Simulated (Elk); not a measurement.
Structure from Materials Project entry mp-22473 (possibly hypothetical), not relaxed further.

A run on NaInSe$_{2}$: DFT, PBE, all-electron APW+lo, Dirac cores, scalar-relativistic bands (Elk 11.2.3 with local patches). The input:

```
tasks
  0
  110
  115

xctype
  20

rgkmax
  8.0

gmaxvr
  16.0

lmaxapw
  10

lmaxo
  7

lmaxi
  3

nrmtscf
  2.0

nempty
  8

epspot
  1e-06

epsengy
  1e-05

maxscl
  60

hmaxvr
  6.0

lradstp
  4

swidth
  0.001

mixtype
  0

beta0
  0.8

tforce
  .true.

sppath
  './'

avec
  3.77648181200 2.18035279076 13.13868274115
  -3.77648181200 2.18035279076 13.13868274115
  0.00000000000 -4.36070558151 13.13868274115

atoms
  3
  'Na.in'
  1
  0.500000000000 0.500000000000 0.500000000000   0.000 0.000 0.000
  'In.in'
  1
  0.000000000000 0.000000000000 0.000000000000   0.000 0.000 0.000
  'Se.in'
  2
  0.740741830000 0.740741830000 0.740741830000   0.000 0.000 0.000
  0.259258170000 0.259258170000 0.259258170000   0.000 0.000 0.000

ngridk
  7 7 7
```

Sphere radii set in the species files: Se 2.32, In 2.51, Na 2.13 bohr.

Total energy and RMS change of the potential by loop (first and last loops):

```tsv
loop	E (Ha)	RMS ΔV (Ha)
1	-10914.248574	–
2	-10913.690806	1.41e-01
3	-10896.543990	1.92e-01
4	-10926.014485	3.22e-01
5	-10867.886938	5.62e-01
53	-10906.661386	1.80e+00
54	-10954.322480	8.61e-01
55	-10635.881086	3.67e+00
56	-11058.146362	4.49e+00
57	-11055.218947	2.92e+00
58	-10947.954828	2.84e+00
59	-10906.661347	1.80e+00
60	-10954.322509	–
```

Messages:

```
Warning(linengy): could not find 2 linearisation energies in s.c. loop 8
Warning(linengy): could not find 2 linearisation energies in s.c. loop 14
[...]
Warning(linengy): could not find 2 linearisation energies in s.c. loop 56
Warning(rhonorm): total charge density incorrect for s.c. loop 1
 Calculated :    37324.00955
 Required   :    128.0000000
```

Problem. Did this run give a result to trust?

Solution. No. The loop stopped after 60 iterations without meeting its targets: with linear mixing, beta0 = 0.8 the potential runs away or oscillates, and any warnings on linearisation energies follow from that.

Cost: the Elk run behind this (4 atoms in its input) lasted 8 min of wall time on one thread (processor not recorded).
